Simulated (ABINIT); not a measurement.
# YHSe (P-6m2) in ABINIT: equation of state

How stiff is YHSe in PBE, and what volume does it want? The cell is scaled to several volumes.

Everything below comes from runs of ABINIT 10.8.3 (patched build). Logs are shortened: lines on timing, memory, paths and dates and some standing lists are left out, and cuts for length are marked. The log counts tension as positive stress, the text compression.

## (1) Starting point

Symmetry: P-6m2, No. 187, hexagonal system. The conventional cell has a = 3.841 Å, b = 3.841 Å, c = 3.916 Å, α = 90.00°, β = 90.00°, γ = 120.00°. Y (site symmetry -6m2) has 3 H at 2.22 Å as nearest neighbours. Around Se (site symmetry -6m2) lie 6 Y at 2.96 Å and 6 H at 2.96 Å. Around H (site symmetry -6m2) lie 3 Y at 2.22 Å.

The cell comes from a database or a generator and needn't be the stable form of this composition.

## (2) Equation of state, PBE

run.abi reads:

```
ndtset 7
getwfk -1
scalecart1 3*0.9795861087
scalecart2 3*0.9864848297
scalecart3 3*0.9932883884
scalecart4 3*1.0000000000
scalecart5 3*1.0066227096
scalecart6 3*1.0131594038
scalecart7 3*1.0196128224

pp_dirpath "./"
pseudos "Y.GGA_PBE-JTH.xml, Se.GGA_PBE-JTH.xml, H.GGA_PBE-JTH.xml"

acell 3*1.0
rprim
     7.2583082882     0.0000000000     0.0000000000
    -3.6291541441     6.2858793661     0.0000000000
     0.0000000000     0.0000000000     7.3993162958
ntypat 3
znucl 39 34 1
natom 3
typat 1 2 3
xred
     0.0000000000     0.0000000000     0.0000000000
     0.6666666667     0.3333333333     0.5000000000
     0.3333333333     0.6666666667     0.0000000000

ecut 25.0
pawecutdg 47.0

kptopt 1
ngkpt 8 8 7
nshiftk 1
shiftk 0.0 0.0 0.0

ixc 11

nband 13
occopt 3
tsmear 0.05 eV

nstep 100
tolvrs 1.0e-9

iomode 3
prtwf 1
prtden 0
prteig 0
prtebands 0
enunit 1
```

Potentials or basis: JTH PAW PBE v2.0.

On the command line:

```sh
$ abinit run.abi > log 2>&1
```

run.abo:

```text
.Version 10.8.3 of ABINIT
 DATASET    1 : space group P-6 m 2 (#187); Bravais hP (primitive hexag.)
================================================================================
 Values of the parameters that define the memory need for DATASET  1.
     intxc =       0    ionmov =       0      iscf =      17    lmnmax =      18
     lnmax =       6     mgfft =      36  mpssoang =       3    mqgrid =    3001
     natom =       3  nloc_mem =       2    nspden =       1   nspinor =       1
    nsppol =       1      nsym =      12    n1xccc =       1    ntypat =       3
    occopt =       3   xclevel =       2
       mpw =        1914          nfft =       46656          nkpt =          40
 PAW method is used; the additional fine FFT grid is defined by:
   mgfftf=        48    nfftf =     97200
================================================================================
================================================================================
[... 71 lines left out ...]
 DATASET    7 : space group P-6 m 2 (#187); Bravais hP (primitive hexag.)
================================================================================
 Values of the parameters that define the memory need for DATASET  7.
     intxc =       0    ionmov =       0      iscf =      17    lmnmax =      18
     lnmax =       6     mgfft =      36  mpssoang =       3    mqgrid =    3001
     natom =       3  nloc_mem =       2    nspden =       1   nspinor =       1
    nsppol =       1      nsym =      12    n1xccc =       1    ntypat =       3
    occopt =       3   xclevel =       2
       mpw =        2157          nfft =       46656          nkpt =          40
 PAW method is used; the additional fine FFT grid is defined by:
   mgfftf=        48    nfftf =    110592
================================================================================
================================================================================

--------------------------------------------------------------------------------
------------- Echo of variables that govern the present computation ------------
--------------------------------------------------------------------------------
 -outvars: echo values of preprocessed input variables --------
            acell      1.0000000000E+00  1.0000000000E+00  1.0000000000E+00 Bohr
              amu      8.89058500E+01  7.89600000E+01  1.00794000E+00
             ecut      2.50000000E+01 Hartree
           enunit           1
           getwfk          -1
              ixc          11
           jdtset        1    2    3    4    5    6    7
         kptrlatt        8    0    0      0    8    0      0    0    7
          kptrlen1     5.07378722E+01
          kptrlen2     5.10951929E+01
          kptrlen3     5.14475847E+01
          kptrlen4     5.17952141E+01
          kptrlen5     5.21382387E+01
          kptrlen6     5.24768082E+01
          kptrlen7     5.28110644E+01
            natom           3
            nband          13
           ndtset           7
            ngfft          36      36      36
          ngfftdg1         45      45      48
          ngfftdg2         48      48      48
          ngfftdg3         48      48      48
          ngfftdg4         48      48      48
          ngfftdg5         48      48      48
          ngfftdg6         48      48      48
          ngfftdg7         48      48      48
             nkpt          40
            nstep         100
             nsym          12
           ntypat           3
           occopt           3
        pawecutdg      4.70000000E+01 Hartree
         pawxcdev           0
           prtden           0
        prtebands           0
           prteig           0
            rprim1     7.1101379718E+00  0.0000000000E+00  0.0000000000E+00
                      -3.5550689859E+00  6.1575601080E+00  0.0000000000E+00
                       0.0000000000E+00  0.0000000000E+00  7.2482674572E+00
            rprim2     7.1602110156E+00  0.0000000000E+00  0.0000000000E+00
                      -3.5801055078E+00  6.2009246360E+00  0.0000000000E+00
                       0.0000000000E+00  0.0000000000E+00  7.2993132760E+00
            rprim3     7.2095933421E+00  0.0000000000E+00  0.0000000000E+00
                      -3.6047966710E+00  6.2436909852E+00  0.0000000000E+00
                       0.0000000000E+00  0.0000000000E+00  7.3496549587E+00
            rprim4     7.2583082882E+00  0.0000000000E+00  0.0000000000E+00
                      -3.6291541441E+00  6.2858793661E+00  0.0000000000E+00
                       0.0000000000E+00  0.0000000000E+00  7.3993162958E+00
[... 23 lines left out ...]
           xangst4     0.0000000000E+00  0.0000000000E+00  0.0000000000E+00
                       1.9204656666E+00  1.1087813696E+00  1.9577747787E+00
                      -5.4107528530E-16  2.2175627392E+00  0.0000000000E+00
           xangst5     0.0000000000E+00  0.0000000000E+00  0.0000000000E+00
                       1.9331843530E+00  1.1161245066E+00  1.9707405525E+00
                       6.7917704483E-18  2.2322490132E+00  0.0000000000E+00
           xangst6     0.0000000000E+00  0.0000000000E+00  0.0000000000E+00
                       1.9457378498E+00  1.1233722714E+00  1.9835379275E+00
[... 10 lines left out ...]
            xcart3     0.0000000000E+00  0.0000000000E+00  0.0000000000E+00
                       3.6047966710E+00  2.0812303284E+00  3.6748274794E+00
                      -8.7355295853E-16  4.1624606568E+00  0.0000000000E+00
            xcart4     0.0000000000E+00  0.0000000000E+00  0.0000000000E+00
                       3.6291541441E+00  2.0952931220E+00  3.6996581479E+00
                      -1.0224841027E-15  4.1905862441E+00  0.0000000000E+00
            xcart5     0.0000000000E+00  0.0000000000E+00  0.0000000000E+00
                       3.6531889781E+00  2.1091696399E+00  3.7241599094E+00
                       1.2834586057E-17  4.2183392798E+00  0.0000000000E+00
            xcart6     0.0000000000E+00  0.0000000000E+00  0.0000000000E+00
                       3.6769116489E+00  2.1228659303E+00  3.7483434434E+00
                      -7.2819201221E-16  4.2457318606E+00  0.0000000000E+00
            xcart7     0.0000000000E+00  0.0000000000E+00  0.0000000000E+00
                       3.7003320998E+00  2.1363877339E+00  3.7722188861E+00
                      -7.2905874300E-16  4.2727754678E+00  0.0000000000E+00
             xred      0.0000000000E+00  0.0000000000E+00  0.0000000000E+00
                       6.6666666667E-01  3.3333333333E-01  5.0000000000E-01
                       3.3333333333E-01  6.6666666667E-01  0.0000000000E+00
            znucl       39.00000   34.00000    1.00000

================================================================================

 chkinp: Checking input parameters for consistency, jdtset=   1.

 chkinp: Checking input parameters for consistency, jdtset=   2.
[... 35 lines left out ...]
 getcut: wavevector=  0.0000  0.0000  0.0000  ngfft=  36  36  36
         ecut(hartree)=     25.000   => boxcut(ratio)=   2.20665

 getcut : COMMENT -
  Note that boxcut > 2.2 ; recall that boxcut=Gcut(box)/Gcut(sphere) = 2
  is sufficient for exact treatment of convolution.
  Such a large boxcut is a waste : you could raise ecut
  e.g. ecut=   30.433110 Hartrees makes boxcut=2

 Fine grid specifications (used for densities):

 getcut: wavevector=  0.0000  0.0000  0.0000  ngfft=  45  45  48
         ecut(hartree)=     47.000   => boxcut(ratio)=   2.00521

--- Pseudopotential description ------------------------------------------------
- pspini: atom type   1  psp file is ./Y.GGA_PBE-JTH.xml
 Pseudopotential format is: paw10
 basis_size (lnmax)=  6 (lmn_size= 18), orbitals=   0   0   1   1   2   2
 Spheres core radius: rc_sph= 2.22006614
 Shapefunction is BESSEL type: shapef(r,l)=aa(1,l)*jl(q(1,l)*r)+aa(2,l)*jl(q(2,l)*r)
 Radius for shape functions =  1.86063522
 Compensation charge density is not taken into account in XC energy/potential

- pspini: atom type   2  psp file is ./Se.GGA_PBE-JTH.xml
 Pseudopotential format is: paw10
 basis_size (lnmax)=  4 (lmn_size=  8), orbitals=   0   0   1   1
 Spheres core radius: rc_sph= 2.21132333
 Shapefunction is BESSEL type: shapef(r,l)=aa(1,l)*jl(q(1,l)*r)+aa(2,l)*jl(q(2,l)*r)
 Radius for shape functions =  2.00656599
 Compensation charge density is not taken into account in XC energy/potential

- pspini: atom type   3  psp file is ./H.GGA_PBE-JTH.xml
 Pseudopotential format is: paw10
 basis_size (lnmax)=  3 (lmn_size=  5), orbitals=   0   0   1
 Spheres core radius: rc_sph= 0.99495033
 Shapefunction is SIN type: shapef(r)=[sin(pi*r/rshp)/(pi*r/rshp)]**2
 Radius for shape functions =  0.79672474
 Compensation charge density is not taken into account in XC energy/potential

   8.38383379E+02                                ecore*ucvol(ha*bohr**3)
--------------------------------------------------------------------------------

[... 1278 lines left out ...]
-Cartesian components of stress tensor (GPa)         [Pressure= -4.1269E+00 GPa]
- sigma(1 1)=  4.13146652E+00  sigma(3 2)=  0.00000000E+00
- sigma(2 2)=  4.13146651E+00  sigma(3 1)=  0.00000000E+00
- sigma(3 3)=  4.11768010E+00  sigma(2 1)=  0.00000000E+00

== END DATASET(S) ==============================================================
================================================================================

 -outvars: echo values of variables after computation  --------
            acell      1.0000000000E+00  1.0000000000E+00  1.0000000000E+00 Bohr
           etotal1    -4.9032628673E+01
           etotal2    -4.9033752398E+01
           etotal3    -4.9034407724E+01
           etotal4    -4.9034642384E+01
           etotal5    -4.9034496705E+01
           etotal6    -4.9034007437E+01
           etotal7    -4.9033205475E+01
            fcart1    -1.2623501981E-29  2.1864546800E-29 -0.0000000000E+00
                      -1.2623501981E-29 -2.1864546800E-29 -0.0000000000E+00
                       2.5247003962E-29  2.8025969286E-45 -0.0000000000E+00
            fcart2    -3.7605668566E-29 -2.1711642870E-29 -0.0000000000E+00
                       3.7605668566E-29  2.1711642870E-29 -0.0000000000E+00
                       0.0000000000E+00  0.0000000000E+00 -0.0000000000E+00
            fcart3     2.4898724939E-29  1.4375285546E-29 -0.0000000000E+00
                      -4.9797449877E-29 -2.8750571091E-29 -0.0000000000E+00
                       2.4898724939E-29  1.4375285546E-29 -0.0000000000E+00
            fcart4    -4.9463228735E-29 -2.8557608425E-29 -0.0000000000E+00
[... 52 lines left out ...]
           xangst3     0.0000000000E+00  0.0000000000E+00  0.0000000000E+00
                       1.9075762470E+00  1.1013396597E+00  1.9446349548E+00
                      -4.6226431786E-16  2.2026793194E+00  0.0000000000E+00
           xangst4     0.0000000000E+00  0.0000000000E+00  0.0000000000E+00
                       1.9204656666E+00  1.1087813696E+00  1.9577747787E+00
                      -5.4107528530E-16  2.2175627392E+00  0.0000000000E+00
           xangst5     0.0000000000E+00  0.0000000000E+00  0.0000000000E+00
                       1.9331843530E+00  1.1161245066E+00  1.9707405525E+00
                       6.7917704483E-18  2.2322490132E+00  0.0000000000E+00
           xangst6     0.0000000000E+00  0.0000000000E+00  0.0000000000E+00
                       1.9457378498E+00  1.1233722714E+00  1.9835379275E+00
                      -3.8534261776E-16  2.2467445427E+00  0.0000000000E+00
           xangst7     0.0000000000E+00  0.0000000000E+00  0.0000000000E+00
                       1.9581314187E+00  1.1305277017E+00  1.9961722677E+00
                      -3.8580127194E-16  2.2610554033E+00  0.0000000000E+00
             xred      0.0000000000E+00  0.0000000000E+00  0.0000000000E+00
                       6.6666666667E-01  3.3333333333E-01  5.0000000000E-01
                       3.3333333333E-01  6.6666666667E-01  0.0000000000E+00
 Calculation completed.
```

Run time: 2.8 min. Hardware: 1 thread of Arm Neoverse V2, shared host; peak memory 0.18 GiB.

What came out:

* Equilibrium volume: 16.71 Å³/atom
* Bulk modulus at fixed shape and positions: 82 GPa
* Pressure derivative of the bulk modulus: 4.1

Energy against volume, from the lowest point:
| volume (Å³/atom) | energy (meV/atom) |
| --- | --- |
| 15.675 | 18.27 |
| 16.008 | 8.07 |
| 16.342 | 2.13 |
| 16.675 | 0.00 |
| 17.009 | 1.32 |
| 17.342 | 5.76 |
| 17.676 | 13.03 |

Caveat: pressures at fixed basis lie under the slope of the energies; the cell was scaled at fixed shape and fractional positions, which overstates the stiffness of a crystal with free parameters, most of all of layers and chains.
